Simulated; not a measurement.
# CaCo2As2 (I4/mmm): a series of runs, part 2 of 2

### Step 4. Relaxation of cell and atoms, r2SCAN, collinear spin, ferromagnetic start, target pressure 30 GPa, at which the enthalpy is minimised

input.yaml

```yaml
crystal:
  lattice:
    - [-2.0043614094, 2.0043614094, 5.0470084001]
    - [2.0043614094, -2.0043614094, 5.0470084001]
    - [2.0043614094, 2.0043614094, -5.0470084001]
  atoms:
    - { symbol: As, position: [0.63651616, 0.63651616, 0.0] }
    - { symbol: As, position: [0.36348384, 0.36348384, 0.0] }
    - { symbol: Co, position: [0.25, 0.75, 0.5], spin: 2.0 }
    - { symbol: Co, position: [0.75, 0.25, 0.5], spin: 2.0 }
    - { symbol: Ca, position: [0.0, 0.0, 0.0] }
hamiltonian:
  xc: r2scan
  pseudopotentials: { kind: paw }
magnetization:
  spin_polarized: true
kpoints:
  mp_grid: { grid: [9, 9, 9] }
scf:
  occupations: { method: fermi_dirac, width: 0.05 }
output:
  forces: true
  stress: true
  eigenvalues: true
  write_density: true
  write_potential: true
  elf: true
  volumetric_format: npy
relax:
  f_tol: 0.01
  max_steps: 40
  cell: { stress_tol: 0.05, p_target: 30.0 }
```

Potentials or basis: built-in PAW.

Run with:

```bash
> dft run input.yaml --threads 2 --pin off --max-ram 5632MiB --backend cpu --events-out ev --progress --plain --runs-dir out
```

The log of the run:

```text
Warning: RAYON_NUM_THREADS=2 ignored (pool sized by the plan → 2); use --threads N
Engine: dft, x86_64-unknown-linux-gnu
Pseudopotentials: kind: paw
Pseudopotential: As, paw, valence charge 15, recommended cutoff 500 eV (meta_gga), As.paw
Pseudopotential: Co, paw, valence charge 17, recommended cutoff 500 eV (meta_gga), Co.paw
Pseudopotential: Ca, paw, valence charge 10, recommended cutoff 500 eV (meta_gga), Ca.paw
Functional definition: r2SCAN
  parameter k0 = 0.174
  parameter k1 = 0.065
  parameter a1 = 4.9479
  exchange = r2scan_x(k0 = k0, k1 = k1, a1 = a1)
  correlation = r2scan_c
Crystal: 5 atoms, lattice volume = 81.105 Å³
Basis set: ecut = 500 eV, 2091 PW (Γ), exchange–correlation on 180×180×180 points (64 copies of the dense FFT grid, shifted against one another)
Bands: 47, of which v1, the nominal top of the filled ones, is band 37 counted from 1 (36 counted from 0)
Symmetry: 16 space group operations
Space group: I4/mmm (ITA 139), of the structure as read, at distance tolerance 4.3e-5 Å
Magnetic group: BNS 139.531 (UNI 1191), of the structure as read, at distance tolerance 4.3e-5 Å
k-points: 75 of 729
Non-local potential: As, projectors of the file, l = 0: 2, l = 1: 2, l = 2: 3, l = 3: 1
Non-local potential: Co, projectors of the file, l = 0: 3, l = 1: 2, l = 2: 3, l = 3: 1
Non-local potential: Ca, projectors of the file, l = 0: 3, l = 1: 2, l = 2: 2
PAW form: soft (Blöchl's): semilocal exchange-correlation on the pseudo side does not see the compensation charge
PAW frozen core: As, regenerated for the run's functional (the file was generated under x = pbe(κ = 0.804, μ = 0.2195149727645171), c = pbe(β = 0.06672455060314922))
PAW frozen core: Co, regenerated for the run's functional (the file was generated under x = pbe(κ = 0.804, μ = 0.2195149727645171), c = pbe(β = 0.06672455060314922))
PAW frozen core: Ca, regenerated for the run's functional (the file was generated under x = pbe(κ = 0.804, μ = 0.2195149727645171), c = pbe(β = 0.06672455060314922))
PAW one-centre angular grid: As, 590 points (default); XC on 160 Gauss nodes
PAW one-centre angular grid: Co, 590 points (default); XC on 160 Gauss nodes
PAW one-centre angular grid: Ca, 302 points (default); XC on 160 Gauss nodes
Initial density: superposition of atomic densities (chi_scale 0.1, normalization cell, long waves kept (reshape's long-wave potential 0.00 eV rms))
Starting moments: Σ|m| = 4 μB on 2 of 5 sites
Initial wavefunctions: pseudopotential atomic-orbital guess
Functional: x = r2scan, c = r2scan; τ floored in thin density (d = 2e-4 eV/Å³)
SCF iter   1: F=—  HF=-21815.783287 eV  |F-HF|=—  |Δ(HF+E_count)|=         —  Δρ=6.03e-2 (↑4.73e-2 ↓6.03e-2)  dr2=7.91e0  dr2_τ=5.28e-2  dr2_m=7.17e-2  M=3.528 μB ∫|m|=4.045 μB  β_m=1.00  ethr=3.10e-3  ⟨swp⟩=8.1  Hψ=29671  notcnv=0  defer=20
Mixer restart at iter 1: flushing history
preconditioner: auto → Kerker (q_TF=auto, 2.687 Å⁻¹)  [metal: Δε(μ)=0.007 eV  Ē_g=7.420 eV  σ=0.050 eV  W_gap=0.04  n_scr=32 (ndim 8)  ℏωp=22.6 eV  f_vac=0.000  D(μ)=5.37/eV (n_scr^D=52)]
spin=Collinear: Kerker preconditioning applied to the charge; magnetization (m = ρ↑ − ρ↓) channel mixes plain (no charge-response kernel on spin).
SCF iter   2: F=—  HF=-21813.787143 eV  |F-HF|=—  |Δ(HF+E_count)|=    2.00e0  Δρ=1.50e-2 (↑1.40e-2 ↓1.50e-2)  dr2=7.28e-1  dr2_τ=2.90e-2  dr2_m=1.55e-2  M=3.322 μB ∫|m|=3.903 μB  β_m=1.00  ethr=3.10e-3  ⟨swp⟩=2.7  Hψ=11574  notcnv=0  defer=231  κ⁻¹=1.0e0(r=1)
SCF iter   3: F=—  HF=-21814.637692 eV  |F-HF|=—  |Δ(HF+E_count)|=   8.51e-1  Δρ=1.87e-2 (↑1.04e-2 ↓1.87e-2)  dr2=5.13e-1  dr2_τ=5.13e-3  dr2_m=3.73e-2  M=3.144 μB ∫|m|=3.693 μB  β_m=1.00  ethr=9.84e-4  ⟨swp⟩=2.3  Hψ=9482  notcnv=0  defer=239  κ⁻¹=1.5e-2(r=2)
[... 174 lines left out ...]
SCF converged after 15 iterations
Stability not checked: this state was not tested for a lower state beside it, because the mixer in use, unlike msr1, does not test its closes by its own steps (another_mixer; see scf.mixing.algorithm and scf.lower_state_search)
Magnetization: 1.2187 μB (37.6093 up, 36.3907 down)
Absolute magnetization: 1.5029 μB (∫|ρ↑−ρ↓|, with the PAW one-centre terms)
Spin contamination: 0.0527 ħ² per cell (⟨S²⟩ above its minimum at these occupations)
Per-site moments (μB) at R_I (Å): [(0.004710969730461521, 0.9117340827702866), (0.004710969730461655, 0.9117340827702868), (0.631368592320686, 0.9117340827702866), (0.631368592320686, 0.9117340827702866), (0.00777088912404372, 1.2029514456203294)]
Free energy (F): -21815.842840 eV
Harris-Foulkes:  -21815.842840 eV  (|F-HF|=2.18e-11)
Internal energy: -21815.824337 eV  (E = F + TS)
E sigma→0 (E₀):  -21815.833589 eV
Entropy (-TS):   -0.018503 eV (-3.701 meV/atom)
Fermi energy:    17.327696 eV
--- Per-component energies (eV) ---
  E_band       = -927.047814
  E_kinetic    = 1423.686903
  E_local      = -10528.441187  (includes V_loc(G=0)·N_el)
  E_nonlocal   = -347.699609
  E_hartree    = 4987.237128
  E_xc         = -610.729942
  E_vxc        = -837.932388  (∫ρ·V_xc dr)
  E_paw        = -7621.355417  (= ΣΔE_a)
  E_vpaw       = -661.830724  (= ΣTr[D̂ρ^β])
  E_aug_tail   = 0.000044  (compensation charges beyond the density's cutoff)
  E_vtau       = 50.695465  (kinetic-family band-sum trace: ∫τ·v_τ [+ j·A + Jᵃ·Aᵃ] dr)
  E_ewald      = -9114.796363
  E_core_change = -3.725893  (= ΣΔE_core)
  E_smearing   = -0.018503  (= −TS)
  E_closure    = 0.000000  (closes the sum)
  Σ components = -21815.842840   (vs F -21815.842840, Δ=0.00e0)
--- Forces (eV/Å), atoms counted from 1 ---
  atom   1  As     0.00000000     0.00000000    -0.00021243
  atom   2  As     0.00000000     0.00000000     0.00021243
  atom   3  Co     0.00000000    -0.00000000     0.00000000
  atom   4  Co     0.00000000     0.00000000     0.00000000
  atom   5  Ca     0.00000000     0.00000000     0.00000000
  max |Σ_I F_I| component: 1.30e-18 eV/Å
--- Stress (GPa, compression-positive) ---
       30.002477      -0.000000       0.000000
       -0.000000      30.002477       0.000000
        0.000000       0.000000      29.999471
  P = ⅓ Tr σ = 30.0015 GPa (300.015 kbar)
--- Band table (eV; the first three rows and the last of 150) ---
  k-point 0 ↑: bands = ["-81.5562", "-81.5395", "-43.5874", "-43.5874", "-43.5006", "-43.5006", "-43.2453", "-43.2251", "-24.6354", "-19.7337", "-19.6648", "-19.6648", "-19.6091", "-19.6091", "-19.5752", "-19.5697", "-19.5673", "-19.5547", "-19.5437", "-4.8968", "-4.8968", "-4.8734", "1.8150", "6.0164", "9.1989", "12.3360", "12.3360", "13.2313", "13.3779", "13.7571", "13.7571", "15.3752", "15.3881", "16.0963", "16.1493", "16.1493", "16.3251", "17.7030", "18.6292", "18.6292", "21.6661", "22.0989", "22.5351", "22.6517", "22.8063", "23.8397", "23.8397"]
  k-point 1 ↑: bands = ["-81.5552", "-81.5404", "-43.5888", "-43.5763", "-43.5121", "-43.4996", "-43.2440", "-43.2262", "-24.6327", "-19.7337", "-19.6655", "-19.6650", "-19.6098", "-19.6090", "-19.5749", "-19.5694", "-19.5665", "-19.5546", "-19.5441", "-4.9322", "-4.9137", "-4.8668", "2.0365", "5.9869", "9.3920", "11.9202", "12.3395", "13.1858", "13.3884", "13.4759", "13.8502", "15.3406", "15.3491", "15.7682", "15.9348", "16.0287", "16.6967", "17.0912", "17.9568", "19.7558", "21.9211", "22.0198", "22.6560", "23.4831", "23.5635", "23.9634", "24.1558"]
  k-point 2 ↑: bands = ["-81.5527", "-81.5428", "-43.5923", "-43.5481", "-43.5414", "-43.4970", "-43.2408", "-43.2290", "-24.6262", "-19.7336", "-19.6676", "-19.6657", "-19.6114", "-19.6088", "-19.5742", "-19.5686", "-19.5645", "-19.5542", "-19.5451", "-4.9997", "-4.9566", "-4.8509", "2.5684", "5.9406", "9.7320", "11.3576", "12.0502", "12.3490", "13.6590", "13.7360", "13.9660", "15.0989", "15.1176", "15.6275", "15.6309", "15.7613", "16.5591", "16.8902", "17.3545", "21.5001", "21.9061", "22.1099", "22.4036", "22.7084", "23.5470", "23.8070", "26.0270"]
  k-point 74 ↓: bands = ["-80.5345", "-80.5178", "-42.4736", "-42.4731", "-42.4724", "-42.4523", "-42.3863", "-42.3861", "-24.6241", "-19.7373", "-19.6647", "-19.6643", "-19.6048", "-19.6044", "-19.5753", "-19.5696", "-19.5583", "-19.5492", "-19.5466", "-4.9173", "-4.9087", "-4.8760", "3.0901", "3.7932", "10.7843", "12.7223", "12.8484", "12.9924", "13.0462", "14.1367", "14.6615", "15.4055", "16.2522", "16.3454", "16.7140", "17.4989", "18.2869", "19.5077", "19.6841", "20.7048", "20.9681", "21.4079", "21.4177", "21.9169", "22.7759", "22.8929", "24.2356"]
--- Relaxed structure (7 steps of the walk, 7 accepted, 2 SCFs on fresh bases) ---
  F+E_penalty+E_count = -21815.84284042 eV   max|allowed force component| = 2.124e-4 eV/Å   (the final SCF, on the basis selected at the relaxed cell)
  cell:  # Å, volume = 66.6721 Å³
    - [-1.881108863494685, 1.881108863494685, 4.7103810758578595]
    - [1.881108863494685, -1.881108863494685, 4.7103810758578595]
    - [1.881108863494685, 1.881108863494685, -4.7103810758578595]
  atoms:
    - { symbol: As, position: [0.6268174684449583, 0.6268174684449583, 8.11650326444168e-34] }
    - { symbol: As, position: [0.37318253155504166, 0.37318253155504166, 6.954082964904385e-34] }
    - { symbol: Co, position: [0.24999999999999992, 0.7500000000000001, 0.5000000000000001] }
    - { symbol: Co, position: [0.7500000000000001, 0.24999999999999992, 0.5000000000000001] }
    - { symbol: Ca, position: [-4.124558562515812e-19, -4.124558562515812e-19, 9.627462977784607e-35] }
```

Run time: 4.2 min. Hardware: 2 threads of Intel Xeon 6975P-C (Granite Rapids), shared host; peak memory 1.3 GiB.

Results:

```yaml
Free_energy: -21815.8428 eV
Relaxed_volume: 13.33 Å³/atom
Relaxed_cell: a = 5.410 Å, b = 5.410 Å, c = 5.410 Å, α = 139.30°, β = 139.30°, γ = 58.91°
Space_group_after_relaxing_to_0.05_Å: I4/mmm (No. 139)
Energy_change_on_relaxing_the_enthalpy_is_what_falls: +219.9 meV/atom
Ionic_steps: 9
Pressure_after_relaxing: 30.0 GPa
Band_gap_on_the_k_mesh: none (metal or under the smearing width)
Net_moment: 1.22 μB per cell
Absolute_moment: 1.50 μB per cell
Site_moments: As +0.00; Co +0.63; Ca +0.01 μB
```

The path:
```
step  energy change (eV)  largest force (eV/Å)  volume (Å³)
   1              0.0000                0.0124        81.10
   2              0.4602                0.0689        71.08
   3              1.4449                0.5929        65.05
   4              1.0477                0.0203        66.93
   5              1.0880                0.0007        66.71
   6              1.0924                0.0043        66.69
   7              1.0961                0.0043        66.69
   8              1.0993                0.0002        66.67
   9              1.0993                0.0002        66.67
```

Final structure:
```xyz
5
Lattice="-1.8811 1.8811 4.7104 1.8811 -1.8811 4.7104 1.8811 1.8811 -4.7104" Properties=species:S:1:pos:R:3 pbc="T T T"
As    0.0000    0.0000    5.9051
As    0.0000    0.0000    3.5157
Co    1.8811    0.0000    2.3552
Co    0.0000    1.8811    2.3552
Ca    0.0000    0.0000    0.0000
```

Caveat: the magnetic or orbital state may not be the lowest; the volume moved by over 15 %; the plane-wave basis is chosen anew once the cell has moved, so the energies of steps on either side of that aren't comparable; the PAW data sets come from PBE, with cores solved anew for the run's functional, which leaves a small shift of forces and pressure.

### Step 5. The runs side by side

```csv
cell,target pressure (GPa),gap on the mesh (eV),pressure (GPa),moment (μB)
relaxed to 10 GPa,10,none,10.0,1.47
relaxed to 20 GPa,20,none,20.0,1.31
relaxed to 30 GPa,30,none,30.0,1.22
```

Alike in all rows: task relaxation of cell and atoms; level r2SCAN; potentials or basis built-in PAW; spin collinear, ferromagnetic start; k mesh 9 × 9 × 9; cutoff (eV) 500; smearing fermi-dirac 0.05 eV.

Caveats: the magnetic or orbital state may not be the lowest; the plane-wave basis is chosen anew once the cell has moved, so the energies of steps on either side of that aren't comparable; the PAW data sets come from PBE, with cores solved anew for the run's functional, which leaves a small shift of forces and pressure; the volume moved by over 15 % (some runs).

Total energies depend on the potentials used, so only differences within one code and one set of settings carry meaning.
